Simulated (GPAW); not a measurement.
K2Se:

```
CELL_PARAMETERS angstrom
0.00000 3.83800 3.83800
3.83800 0.00000 3.83800
3.83800 3.83800 0.00000
ATOMIC_POSITIONS crystal
Se 0.00000 0.00000 0.00000
K 0.75000 0.75000 0.75000
K 0.25000 0.25000 0.25000
```

Base run:

| Quantity | Value |
| --- | --- |
| Program | GPAW 26.7.0 |
| Functional | LDA |
| Potentials or basis | the program's PAW data sets (release 1.2.1) made for this functional |
| Cutoff | 600 eV |
| Basis | pw |
| k mesh | 6 × 6 × 6 |
| Occupations | fermi-dirac, width 0.05 eV |
| Spin | no spin polarisation |

Its results: band gap on the k mesh 1.90 eV, indirect (least direct gap 2.04 eV); pressure -1.5 GPa.

Task: The run is repeated on the same cell with these changes: functional from LDA to PBEsol; potentials or basis from the program's PAW data sets (release 1.2.1) made for this functional to PAW data sets generated in the run's folder for this functional. What comes out?

Result: Band gap on the k mesh 2.06 eV, indirect (least direct gap 2.20 eV); pressure -0.4 GPa.

Wall-clock times with 3 atoms in the input: PBEsol band structure, 73 s; LDA band structure, 99 s. They ran on one thread of Intel Xeon Platinum 8375C (Ice Lake). This isn't a like-for-like benchmark. The hosts were shared with other jobs, which can slow a run.
